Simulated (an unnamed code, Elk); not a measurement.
**Band table of Zr**

```
Zr
1.0
    -1.79085    1.79085    1.79085
     1.79085   -1.79085    1.79085
     1.79085    1.79085   -1.79085
Zr
1
Direct
  0.00000 0.00000 0.00000
```

Structure from Materials Project entry mp-41 (possibly hypothetical), not relaxed further.

The calculation used Elk 11.2.3 with local patches, DFT, PBE, all-electron APW+lo, Dirac cores, scalar-relativistic bands.

Settings: a Γ-centred 13×13×13 k mesh, Fermi–Dirac smearing of 0.0544 eV, R·Kmax = 8 on the mean sphere radius, lmax = 10, no spin polarisation; the unnamed code's LAPW agrees with Elk's plain run of this crystal in finding no gap (where the two part, Elk's levels and gaps are left out).

Path points, in fractions of the reciprocal vectors: Γ (0.000, 0.000, 0.000), H (0.500, -0.500, 0.500), N (0.000, 0.000, 0.500), P (0.250, 0.250, 0.250). Levels in eV from the Fermi level; bands 5 to 12, counted from the lowest band of the run. The gap is zero.

```
# k(1/Å) point b5 b6 b7 b8 b9 b10 b11 b12
0.000 Γ -5.40 1.12 1.12 1.12 3.64 3.64 13.18 13.18
0.088 - -5.35 1.11 1.11 1.14 3.56 3.66 13.26 13.27
0.175 - -5.22 1.09 1.09 1.20 3.35 3.73 13.48 13.52
0.263 - -5.01 1.06 1.06 1.30 3.01 3.85 13.81 13.92
0.351 - -4.73 1.04 1.04 1.44 2.60 4.00 14.23 14.47
0.439 - -4.38 1.03 1.03 1.62 2.13 4.18 14.68 15.12
0.526 - -3.98 1.04 1.04 1.64 1.83 4.35 15.11 15.14
0.614 - -3.54 1.08 1.08 1.14 2.08 4.51 14.16 15.61
0.702 - -3.10 0.64 1.17 1.17 2.36 4.62 13.46 16.05
0.789 - -2.66 0.17 1.31 1.31 2.67 4.66 13.05 16.49
0.877 - -2.27 -0.29 1.49 1.49 3.01 4.66 12.93 16.24
0.965 - -1.96 -0.71 1.73 1.73 3.36 4.65 13.10 15.35
1.053 - -1.78 -1.09 2.03 2.03 3.72 4.70 13.48 14.36
1.140 - -1.72 -1.44 2.39 2.39 4.09 4.88 13.34 13.34
1.228 - -1.79 -1.74 2.80 2.80 4.46 5.19 12.32 12.32
1.316 - -2.00 -1.94 3.27 3.27 4.80 5.62 11.32 11.32
1.403 - -2.21 -2.13 3.79 3.79 5.11 6.13 10.36 10.36
1.491 - -2.38 -2.31 4.35 4.35 5.38 6.65 9.45 9.45
1.579 - -2.50 -2.47 4.94 4.94 5.59 7.12 8.60 8.60
1.667 - -2.57 -2.56 5.48 5.48 5.72 7.46 7.90 7.90
1.754 H -2.60 -2.60 5.77 5.77 5.77 7.58 7.58 7.58
1.843 - -2.57 -2.57 5.43 5.47 5.77 7.57 7.80 7.90
1.931 - -2.49 -2.47 4.78 4.85 5.80 7.56 8.22 8.55
2.020 - -2.37 -2.31 4.05 4.13 5.83 7.52 8.63 9.28
2.109 - -2.21 -2.09 3.33 3.43 5.89 7.45 8.98 10.00
2.197 - -2.05 -1.81 2.63 2.81 5.95 7.33 9.28 10.70
2.286 - -1.92 -1.48 1.98 2.32 6.02 7.14 9.53 11.36
2.374 - -1.86 -1.10 1.38 2.03 6.10 6.89 9.75 11.98
2.463 - -1.92 -0.68 0.85 1.97 6.18 6.56 9.94 12.56
2.552 - -2.08 -0.23 0.39 2.14 6.17 6.26 10.11 13.09
2.640 - -2.29 0.01 0.25 2.45 5.72 6.33 10.25 12.68
2.729 - -2.51 -0.30 0.72 2.85 5.25 6.38 10.36 11.83
2.817 - -2.68 -0.52 1.16 3.24 4.81 6.42 10.44 11.12
2.906 - -2.79 -0.65 1.50 3.53 4.46 6.45 10.48 10.66
2.995 N -2.83 -0.70 1.64 3.64 4.32 6.46 10.42 10.56
3.083 - -2.82 -0.68 1.53 3.65 4.30 6.33 10.49 10.67
3.172 - -2.82 -0.63 1.27 3.65 4.24 5.97 10.72 11.00
3.260 - -2.84 -0.54 0.94 3.62 4.15 5.47 11.07 11.52
3.349 - -2.90 -0.42 0.64 3.54 4.05 4.87 11.53 12.18
3.438 - -3.05 -0.27 0.43 3.43 3.95 4.27 12.06 12.92
3.526 - -3.31 -0.10 0.36 3.30 3.67 3.86 12.62 13.68
3.615 - -3.64 0.09 0.42 3.12 3.19 3.78 13.14 14.37
3.704 - -4.01 0.30 0.57 2.61 3.11 3.72 13.53 14.84
3.792 - -4.39 0.50 0.74 2.17 3.10 3.68 13.70 14.91
3.881 - -4.72 0.69 0.90 1.80 3.16 3.65 13.66 14.50
3.969 - -5.01 0.87 1.01 1.50 3.30 3.64 13.51 13.94
4.058 - -5.22 1.00 1.08 1.29 3.46 3.64 13.34 13.52
4.147 - -5.35 1.09 1.11 1.16 3.59 3.64 13.22 13.27
4.235 Γ -5.40 1.12 1.12 1.12 3.64 3.64 13.18 13.18
4.325 - -5.35 1.10 1.10 1.17 3.61 3.61 13.21 13.29
4.414 - -5.22 1.02 1.02 1.33 3.55 3.55 13.31 13.60
4.503 - -5.00 0.90 0.90 1.58 3.48 3.48 13.47 14.04
4.593 - -4.71 0.72 0.72 1.94 3.43 3.43 13.70 14.48
4.682 - -4.36 0.51 0.51 2.40 3.42 3.42 13.99 14.75
4.771 - -3.96 0.27 0.27 2.95 3.46 3.46 14.34 14.73
4.861 - -3.52 0.03 0.03 3.54 3.54 3.60 14.45 14.45
4.950 - -3.05 -0.20 -0.20 3.65 3.65 4.31 14.04 14.04
5.039 - -2.57 -0.39 -0.39 3.77 3.77 5.09 13.57 13.57
5.129 - -2.09 -0.55 -0.55 3.90 3.90 5.90 12.78 13.11
5.218 - -1.62 -0.66 -0.66 4.03 4.03 6.72 11.52 12.68
5.308 - -1.20 -0.73 -0.73 4.15 4.15 7.52 10.38 12.29
5.397 - -0.83 -0.75 -0.75 4.25 4.25 8.26 9.42 11.93
5.486 - -0.74 -0.74 -0.56 4.34 4.34 8.56 9.03 11.60
5.576 - -0.69 -0.69 -0.42 4.40 4.40 8.05 9.61 11.29
5.665 - -0.63 -0.63 -0.42 4.44 4.44 7.75 10.17 10.99
5.754 P -0.54 -0.54 -0.54 4.45 4.45 7.66 10.71 10.71
5.844 - -0.75 -0.46 -0.46 4.44 4.44 7.72 10.46 10.46
5.933 - -0.98 -0.38 -0.38 4.39 4.39 7.89 10.24 10.24
6.022 - -1.18 -0.33 -0.33 4.32 4.32 8.09 10.07 10.07
6.112 - -1.32 -0.31 -0.31 4.22 4.22 8.29 9.98 9.98
6.201 - -1.36 -0.35 -0.35 4.11 4.11 8.47 9.95 9.95
6.291 - -1.29 -0.44 -0.44 4.02 4.02 8.64 9.96 9.96
6.380 - -1.09 -0.60 -0.60 3.97 3.97 8.79 9.99 9.99
6.469 - -0.81 -0.81 -0.76 3.96 3.96 8.92 9.98 9.98
6.559 - -1.07 -1.07 -0.30 4.03 4.03 9.04 9.91 9.91
6.648 - -1.35 -1.35 0.28 4.16 4.16 9.13 9.75 9.75
6.737 - -1.63 -1.63 0.97 4.34 4.34 9.17 9.49 9.49
6.827 - -1.90 -1.90 1.76 4.57 4.57 9.16 9.16 9.16
6.916 - -2.14 -2.14 2.63 4.84 4.84 8.77 8.77 9.05
7.005 - -2.33 -2.33 3.56 5.13 5.13 8.37 8.37 8.80
7.095 - -2.48 -2.48 4.50 5.42 5.42 7.99 7.99 8.40
7.184 - -2.57 -2.57 5.34 5.66 5.66 7.70 7.70 7.89
7.274 H -2.60 -2.60 5.77 5.77 5.77 7.58 7.58 7.58
8.793 P -0.54 -0.54 -0.54 4.45 4.45 7.66 10.71 10.71
8.881 - -0.67 -0.62 -0.38 4.43 4.45 7.73 10.22 10.81
8.968 - -0.83 -0.76 -0.17 4.36 4.44 7.95 9.69 11.10
9.056 - -1.13 -0.81 0.07 4.26 4.42 8.28 9.14 11.55
9.144 - -1.48 -0.83 0.33 4.13 4.41 8.59 8.68 11.57
9.231 - -1.83 -0.82 0.62 4.01 4.39 8.06 9.12 11.40
9.319 - -2.16 -0.80 0.91 3.88 4.37 7.57 9.56 11.14
9.407 - -2.44 -0.76 1.18 3.78 4.35 7.13 9.95 10.87
9.495 - -2.65 -0.73 1.42 3.70 4.33 6.77 10.27 10.63
9.582 - -2.78 -0.71 1.58 3.66 4.33 6.54 10.47 10.49
9.670 N -2.83 -0.70 1.64 3.64 4.32 6.46 10.42 10.56
```

Wall time: unnamed code, 8.7 s on one thread of Arm Neoverse V1; covers all that its run computed (hosts shared, so rough). The unnamed code was a development build.
